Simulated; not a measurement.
# CuO (Tenorite) (Cc): notebook

One crystal, CuO (Tenorite), is run at these levels: r2SCAN; tasks: single point, equation of state.

All numbers are computed with an electronic-structure code; they aren't measurements. Logs are shortened: lines on timing, memory, paths and dates and some standing lists are left out, and cuts for length are marked.

## 1. The crystal as given

The structure is monoclinic, space group Cc (No. 9). Conventional cell: a = 4.689 Å, b = 3.427 Å, c = 5.132 Å, α = 90.00°, β = 99.65°, γ = 90.00°. Cu (site symmetry 1) is surrounded by 4 O at 1.91 to 2.02 Å. O (site symmetry 1) has 4 Cu at 1.91 to 2.02 Å as nearest neighbours.

## 2. Single point, r2SCAN, 9.55 Å³/atom (volume scaled by 0.94)

input.yaml reads:

```yaml
crystal:
  lattice:
    - [2.2967865698, -1.6784228387, 0.0]
    - [2.2967865698, 1.6784228387, 0.0]
    - [-0.8429870921, 0.0, 4.9561536082]
  atoms:
    - { symbol: Cu, position: [0.4968, 0.0032, 0.5] }
    - { symbol: Cu, position: [0.0032, 0.4968, 0.0] }
    - { symbol: O, position: [0.4056, 0.5714, 0.7537] }
    - { symbol: O, position: [0.5714, 0.4056, 0.2537] }
hamiltonian:
  xc: r2scan
  pseudopotentials: { kind: paw }
kpoints:
  mp_grid: { grid: [10, 10, 5] }
scf:
  occupations: { method: fermi_dirac, width: 0.05 }
output:
  forces: true
  stress: true
  eigenvalues: true
```

Potentials or basis: built-in PAW.

On the command line:

```
$ dft run input.yaml --threads 2 --pin off --max-ram 5632MiB --backend cpu --events-out ev --progress --plain --runs-dir out
```

What it wrote:

```text
Warning: RAYON_NUM_THREADS=2 ignored (pool sized by the plan → 2); use --threads N
Engine: dft, x86_64-unknown-linux-gnu
Pseudopotentials: kind: paw
Pseudopotential: Cu, paw, valence charge 19, recommended cutoff 500 eV (meta_gga), Cu.paw
Pseudopotential: O, paw, valence charge 6, recommended cutoff 500 eV (meta_gga), O.paw
Functional definition: r2SCAN
  parameter k0 = 0.174
  parameter k1 = 0.065
  parameter a1 = 4.9479
  exchange = r2scan_x(k0 = k0, k1 = k1, a1 = a1)
  correlation = r2scan_c
Crystal: 4 atoms, lattice volume = 38.212 Å³
Basis set: ecut = 500 eV, 959 PW (Γ), exchange–correlation on 96×96×160 points (64 copies of the dense FFT grid, shifted against one another)
Bands: 30, of which v1, the nominal top of the filled ones, is band 25 counted from 1 (24 counted from 0)
Symmetry: 2 space group operations
Space group: Cc (ITA 9), of the structure as read, at distance tolerance 3.4e-5 Å
k-points: 141 of 500 (time reversal used)
Non-local potential: Cu, projectors of the file, l = 0: 3, l = 1: 2, l = 2: 3, l = 3: 1
Non-local potential: O, projectors of the file, l = 0: 2, l = 1: 2, l = 2: 1
PAW form: soft (Blöchl's): semilocal exchange-correlation on the pseudo side does not see the compensation charge
PAW frozen core: Cu, regenerated for the run's functional (the file was generated under x = pbe(κ = 0.804, μ = 0.2195149727645171), c = pbe(β = 0.06672455060314922))
PAW frozen core: O, regenerated for the run's functional (the file was generated under x = pbe(κ = 0.804, μ = 0.2195149727645171), c = pbe(β = 0.06672455060314922))
PAW one-centre angular grid: Cu, 590 points (default); XC on 160 Gauss nodes
PAW one-centre angular grid: O, 302 points (default); XC on 160 Gauss nodes
Initial density: superposition of atomic densities (neutral atoms: chi_scale 0, normalization atom), corrected by the library's trained network
Initial wavefunctions: pseudopotential atomic-orbital guess
Functional: x = r2scan, c = r2scan; τ floored in thin density (d = 2e-4 eV/Å³)
SCF iter   1: F=—  HF=-14397.050587 eV  |F-HF|=—  |Δ(HF+E_count)|=         —  Δρ=2.53e-2  dr2=1.24e-1  dr2_τ=9.61e-2  ethr=1.77e-3  ⟨swp⟩=5.7  Hψ=14616  notcnv=0
preconditioner: auto → Kerker (q_TF=auto, 2.853 Å⁻¹)  [metal: Δε(μ)=0.014 eV  Ē_g=12.578 eV  σ=0.050 eV  W_gap=0.07  n_scr=20 (ndim 8)  ℏωp=35.0 eV  f_vac=0.000  D(μ)=2.15/eV (n_scr^D=20)]
SCF iter   2: F=—  HF=-14397.070749 eV  |F-HF|=—  |Δ(HF+E_count)|=   2.02e-2  Δρ=9.07e-3  dr2=2.64e-2  dr2_τ=2.30e-3  ethr=2.49e-4  ⟨swp⟩=2.5  Hψ=8518  notcnv=0
SCF iter   3: F=—  HF=-14397.063559 eV  |F-HF|=—  |Δ(HF+E_count)|=   7.19e-3  Δρ=8.24e-3  dr2=1.48e-2  dr2_τ=7.53e-4  ethr=5.28e-5  ⟨swp⟩=2.4  Hψ=7705  notcnv=0
SCF iter   4: F=—  HF=-14397.061625 eV  |F-HF|=—  |Δ(HF+E_count)|=   1.93e-3  Δρ=3.57e-3  dr2=3.34e-3  dr2_τ=1.06e-4  ethr=2.97e-5  ⟨swp⟩=1.0  Hψ=4238  notcnv=0
SCF iter   5: F=—  HF=-14397.061028 eV  |F-HF|=—  |Δ(HF+E_count)|=   5.97e-4  Δρ=8.12e-4  dr2=2.52e-4  dr2_τ=1.30e-5  ethr=6.69e-6  ⟨swp⟩=2.8  Hψ=6744  notcnv=0
SCF iter   6: F=—  HF=-14397.061056 eV  |F-HF|=—  |Δ(HF+E_count)|=   2.81e-5  Δρ=2.22e-4  dr2=2.49e-5  dr2_τ=6.65e-7  ethr=5.04e-7  ⟨swp⟩=2.7  Hψ=6804  notcnv=0
SCF iter   7: F=—  HF=-14397.061055 eV  |F-HF|=—  |Δ(HF+E_count)|=   7.42e-7  Δρ=9.53e-5  dr2=2.42e-6  dr2_τ=1.27e-7  ethr=4.98e-8  ⟨swp⟩=2.0  Hψ=6218  notcnv=0
SCF iter   8: F=—  HF=-14397.061055 eV  |F-HF|=—  |Δ(HF+E_count)|=   1.50e-7  Δρ=2.35e-5  dr2=2.07e-7  dr2_τ=5.99e-9  ethr=4.84e-9  ⟨swp⟩=1.0  Hψ=4232  notcnv=0
SCF iter   9: F=-14397.061055 eV  HF=-14397.061055 eV  |F-HF|=4.98e-10  |Δ(HF+E_count)|=   1.51e-8  Δρ=6.46e-6  dr2=9.44e-9  dr2_τ=5.28e-10  ethr=2.00e-10  ⟨swp⟩=4.0  Hψ=14306  notcnv=0
SCF 1 converged in 9 iterations: F = -14397.061055 eV  dr2 = 9.44e-9
SCF converged after 9 iterations
Free energy (F): -14397.061055 eV
Harris-Foulkes:  -14397.061055 eV  (|F-HF|=4.98e-10)
Internal energy: -14397.043485 eV  (E = F + TS)
E sigma→0 (E₀):  -14397.052270 eV
Entropy (-TS):   -0.017570 eV (-4.393 meV/atom)
Fermi energy:    13.297363 eV
--- Per-component energies (eV) ---
  E_band       = -871.247302
  E_kinetic    = 948.178994
  E_local      = -9467.476098  (includes V_loc(G=0)·N_el)
  E_nonlocal   = 889.158925
  E_hartree    = 4118.026041
  E_xc         = -313.113435
  E_vxc        = -457.487166  (∫ρ·V_xc dr)
  E_paw        = -3673.509038  (= ΣΔE_a)
  E_vpaw       = -1050.060240  (= ΣTr[D̂ρ^β])
  E_aug_tail   = 0.002379  (compensation charges beyond the density's cutoff)
  E_vtau       = 30.377487  (kinetic-family band-sum trace: ∫τ·v_τ [+ j·A + Jᵃ·Aᵃ] dr)
  E_ewald      = -6897.645155
  E_core_change = -0.666098  (= ΣΔE_core)
  E_smearing   = -0.017570  (= −TS)
  E_closure    = -0.000000  (closes the sum)
  Σ components = -14397.061055   (vs F -14397.061055, Δ=0.00e0)
--- Forces (eV/Å), atoms counted from 1 ---
  atom   1  Cu    -0.76250553    -0.44450862     0.30937474
  atom   2  Cu    -0.76250553     0.44450862     0.30937474
  atom   3  O      0.76250200    -0.12393868    -0.30936722
  atom   4  O      0.76250200     0.12393868    -0.30936722
  max |Σ_I F_I| component: 1.50e-5 eV/Å
--- Stress (GPa, compression-positive) ---
       11.649267      -0.000000      -3.047435
       -0.000000      10.220679      -0.000000
       -3.047434      -0.000000      12.755742
  P = ⅓ Tr σ = 11.5419 GPa (115.419 kbar)
--- Band table (eV; the first three rows and the last of 141) ---
  k-point 0: bands = ["-103.4369", "-103.4360", "-59.4116", "-59.4109", "-59.3928", "-59.3803", "-58.9909", "-58.9903", "-8.4455", "-6.9909", "4.2264", "7.0245", "7.3931", "9.3638", "9.4736", "9.4890", "9.7889", "10.0569", "10.1218", "10.3149", "10.5652", "10.6763", "10.7836", "11.2804", "13.4854", "14.2946", "15.5263", "19.8689", "22.3475", "27.5259"]
  k-point 1: bands = ["-103.4368", "-103.4361", "-59.4115", "-59.4109", "-59.3916", "-59.3815", "-58.9909", "-58.9904", "-8.3282", "-7.1581", "4.6328", "7.1201", "7.4222", "8.6780", "9.0753", "9.2012", "9.8826", "10.0233", "10.3177", "10.3917", "10.6123", "10.8152", "11.1067", "11.1807", "13.4433", "14.1305", "16.0650", "19.3458", "23.1531", "27.5321"]
  k-point 2: bands = ["-103.4366", "-103.4363", "-59.4113", "-59.4111", "-59.3885", "-59.3846", "-58.9907", "-58.9905", "-8.0039", "-7.5609", "5.7202", "7.1036", "7.3667", "7.6441", "8.6461", "8.6724", "10.0510", "10.1264", "10.4330", "10.4679", "10.5801", "10.7950", "11.3470", "11.4873", "13.4308", "13.7357", "17.1962", "18.3540", "24.8612", "26.7749"]
  k-point 140: bands = ["-103.4347", "-103.4346", "-59.4297", "-59.4281", "-59.3856", "-59.3834", "-59.0017", "-59.0006", "-6.9177", "-6.8052", "5.6174", "6.1616", "6.8343", "6.9663", "7.4140", "7.8066", "9.9873", "10.3022", "10.5833", "10.5986", "11.2001", "11.2236", "11.6617", "11.7976", "12.5985", "13.3059", "18.2251", "19.4862", "22.7928", "23.6429"]
```

Wall time 26 s (2 threads of Intel Xeon at 2.50GHz (Skylake/Cascade Lake), shared host); peak memory 0.53 GiB.

What came out:

```yaml
Free_energy: -14397.0611 eV
Pressure: 11.5 GPa
Largest_force: 0.935 eV/Å
Band_gap_on_the_k_mesh: none (metal or under the smearing width)
```

Caveat: the run has no spin polarisation; semilocal functionals often make such compounds metallic where correlation or magnetic order opens a gap, which also shifts bond lengths; the PAW data sets come from PBE, with cores solved anew for the run's functional, which leaves a small shift of forces and pressure.

## 3. Single point, r2SCAN, 9.76 Å³/atom (volume scaled by 0.96)

input.yaml, as its differences from that of step 2:

```diff
@@ -2,5 +2,5 @@
   lattice:
-    - [2.2967865698, -1.6784228387, 0.0]
-    - [2.2967865698, 1.6784228387, 0.0]
-    - [-0.8429870921, 0.0, 4.9561536082]
+    - [2.312961656, -1.6902431073, 0.0]
+    - [2.312961656, 1.6902431073, 0.0]
+    - [-0.8489238166, 0.0, 4.9910572484]
   atoms:
@@ -21 +21,5 @@
   eigenvalues: true
+  write_density: true
+  write_potential: true
+  elf: true
+  volumetric_format: npy
```

Potentials or basis: built-in PAW.

On the command line:

```
$ dft run input.yaml --threads 2 --pin off --max-ram 5632MiB --backend cpu --events-out ev --progress --plain --runs-dir out
```

It took 33 s on 2 threads of Intel Xeon at 2.50GHz (Skylake/Cascade Lake), shared host; peak memory 0.54 GiB.

The run converged. Its results:

| Property | Result |
| --- | --- |
| Free energy | -14397.1073 eV |
| Pressure | 6.8 GPa |
| Largest force | 0.864 eV/Å |
| Band gap on the k mesh | none (metal or under the smearing width) |

Caveat: the run has no spin polarisation; semilocal functionals often make such compounds metallic where correlation or magnetic order opens a gap, which also shifts bond lengths; the PAW data sets come from PBE, with cores solved anew for the run's functional, which leaves a small shift of forces and pressure.

## 4. Single point, r2SCAN, 9.96 Å³/atom (volume scaled by 0.98)

input.yaml, as its differences from that of step 3:

```diff
@@ -2,5 +2,5 @@
   lattice:
-    - [2.312961656, -1.6902431073, 0.0]
-    - [2.312961656, 1.6902431073, 0.0]
-    - [-0.8489238166, 0.0, 4.9910572484]
+    - [2.3289136198, -1.7019003246, 0.0]
+    - [2.3289136198, 1.7019003246, 0.0]
+    - [-0.8547786486, 0.0, 5.0254794206]
   atoms:
```

On the command line:

```
$ dft run input.yaml --threads 2 --pin off --max-ram 5632MiB --backend cpu --events-out ev --progress --plain --runs-dir out
```

Wall time 34 s (2 threads of Intel Xeon at 2.50GHz (Skylake/Cascade Lake), shared host); peak memory 0.54 GiB.

Results (log left out):

| Property | Result |
| --- | --- |
| Free energy | -14397.1306 eV |
| Pressure | 2.5 GPa |
| Largest force | 0.797 eV/Å |
| Band gap on the k mesh | none (metal or under the smearing width) |

Caveat: the run has no spin polarisation; semilocal functionals often make such compounds metallic where correlation or magnetic order opens a gap, which also shifts bond lengths; the PAW data sets come from PBE, with cores solved anew for the run's functional, which leaves a small shift of forces and pressure.

## 5. Single point, r2SCAN, 10.16 Å³/atom

input.yaml, as its differences from that of step 4:

```diff
@@ -2,5 +2,5 @@
   lattice:
-    - [2.3289136198, -1.7019003246, 0.0]
-    - [2.3289136198, 1.7019003246, 0.0]
-    - [-0.8547786486, 0.0, 5.0254794206]
+    - [2.34465, -1.7134, 0.0]
+    - [2.34465, 1.7134, 0.0]
+    - [-0.8605543552, 0.0, 5.0594363927]
   atoms:
```

On the command line:

```
$ dft run input.yaml --threads 2 --pin off --max-ram 5632MiB --backend cpu --events-out ev --progress --plain --runs-dir out
```

Run time: 37 s. Hardware: 2 threads of Intel Xeon at 2.50GHz (Skylake/Cascade Lake), shared host; peak memory 0.54 GiB.

It converged, with:

- Free energy: -14397.1334 eV
- Pressure: -1.3 GPa
- Largest force: 0.735 eV/Å
- Band gap on the k mesh: none (metal or under the smearing width)

Caveat: the run has no spin polarisation; semilocal functionals often make such compounds metallic where correlation or magnetic order opens a gap, which also shifts bond lengths; the PAW data sets come from PBE, with cores solved anew for the run's functional, which leaves a small shift of forces and pressure.

## 6. Single point, r2SCAN, 10.37 Å³/atom (volume scaled by 1.02)

input.yaml, as its differences from that of step 5:

```diff
@@ -2,5 +2,5 @@
   lattice:
-    - [2.34465, -1.7134, 0.0]
-    - [2.34465, 1.7134, 0.0]
-    - [-0.8605543552, 0.0, 5.0594363927]
+    - [2.360177936, -1.7247473506, 0.0]
+    - [2.360177936, 1.7247473506, 0.0]
+    - [-0.8662535568, 0.0, 5.0929435705]
   atoms:
@@ -21,5 +21 @@
   eigenvalues: true
-  write_density: true
-  write_potential: true
-  elf: true
-  volumetric_format: npy
```

Potentials or basis: built-in PAW.

On the command line:

```
$ dft run input.yaml --threads 2 --pin off --max-ram 5632MiB --backend cpu --events-out ev --progress --plain --runs-dir out
```

Run time: 29 s. Hardware: 2 threads of Intel Xeon at 2.50GHz (Skylake/Cascade Lake), shared host; peak memory 0.53 GiB.

Results (log left out):

```yaml
Free_energy: -14397.1180 eV
Pressure: -4.7 GPa
Largest_force: 0.721 eV/Å
Band_gap_on_the_k_mesh: none (metal or under the smearing width)
```

Caveat: the run has no spin polarisation; semilocal functionals often make such compounds metallic where correlation or magnetic order opens a gap, which also shifts bond lengths; the PAW data sets come from PBE, with cores solved anew for the run's functional, which leaves a small shift of forces and pressure.

## 7. Single point, r2SCAN, 10.57 Å³/atom (volume scaled by 1.04)

input.yaml, as its differences from that of step 6:

```diff
@@ -2,5 +2,5 @@
   lattice:
-    - [2.360177936, -1.7247473506, 0.0]
-    - [2.360177936, 1.7247473506, 0.0]
-    - [-0.8662535568, 0.0, 5.0929435705]
+    - [2.3755041962, -1.7359473225, 0.0]
+    - [2.3755041962, 1.7359473225, 0.0]
+    - [-0.8718787375, 0.0, 5.1260155593]
   atoms:
```

On the command line:

```
$ dft run input.yaml --threads 2 --pin off --max-ram 5632MiB --backend cpu --events-out ev --progress --plain --runs-dir out
```

It took 29 s on 2 threads of Intel Xeon at 2.50GHz (Skylake/Cascade Lake), shared host; peak memory 0.54 GiB.

Results (log left out):

| Item | Value |
| --- | --- |
| Free energy | -14397.0862 eV |
| Pressure | -7.8 GPa |
| Largest force | 0.715 eV/Å |
| Band gap on the k mesh | none (metal or under the smearing width) |

Caveat: the run has no spin polarisation; semilocal functionals often make such compounds metallic where correlation or magnetic order opens a gap, which also shifts bond lengths; the PAW data sets come from PBE, with cores solved anew for the run's functional, which leaves a small shift of forces and pressure.

## 8. Single point, r2SCAN, 10.77 Å³/atom (volume scaled by 1.06)

input.yaml, as its differences from that of step 7:

```diff
@@ -2,5 +2,5 @@
   lattice:
-    - [2.3755041962, -1.7359473225, 0.0]
-    - [2.3755041962, 1.7359473225, 0.0]
-    - [-0.8718787375, 0.0, 5.1260155593]
+    - [2.3906352041, -1.7470046099, 0.0]
+    - [2.3906352041, 1.7470046099, 0.0]
+    - [-0.877432255, 0.0, 5.1586662202]
   atoms:
```

On the command line:

```
$ dft run input.yaml --threads 2 --pin off --max-ram 5632MiB --backend cpu --events-out ev --progress --plain --runs-dir out
```

Wall time 29 s (2 threads of Intel Xeon at 2.50GHz (Skylake/Cascade Lake), shared host); peak memory 0.54 GiB.

It converged, with:

```yaml
Free_energy: -14397.0398 eV
Pressure: -10.5 GPa
Largest_force: 0.715 eV/Å
Band_gap_on_the_k_mesh: none (metal or under the smearing width)
```

Caveat: the run has no spin polarisation; semilocal functionals often make such compounds metallic where correlation or magnetic order opens a gap, which also shifts bond lengths; the PAW data sets come from PBE, with cores solved anew for the run's functional, which leaves a small shift of forces and pressure.

## 9. Equation of state, r2SCAN

Potentials or basis: built-in PAW.

This step only gathers the single runs of the series.

Results:

- Equilibrium volume: 10.09 Å³/atom
- Bulk modulus at fixed shape and positions: 186 GPa
- Pressure derivative of the bulk modulus: 4.6

Energy against volume, from the lowest point:
| volume (Å³/atom) | energy (meV/atom) |
| --- | --- |
| 9.553 | 18.09 |
| 9.756 | 6.53 |
| 9.959 | 0.70 |
| 10.163 | 0.00 |
| 10.366 | 3.86 |
| 10.569 | 11.81 |
| 10.772 | 23.40 |

Caveat: the cell was scaled at fixed shape and fractional positions, which overstates the stiffness of a crystal with free parameters, most of all of layers and chains; the PAW data sets were made with another functional, which shifts forces and pressure a little; the run has no spin polarisation.
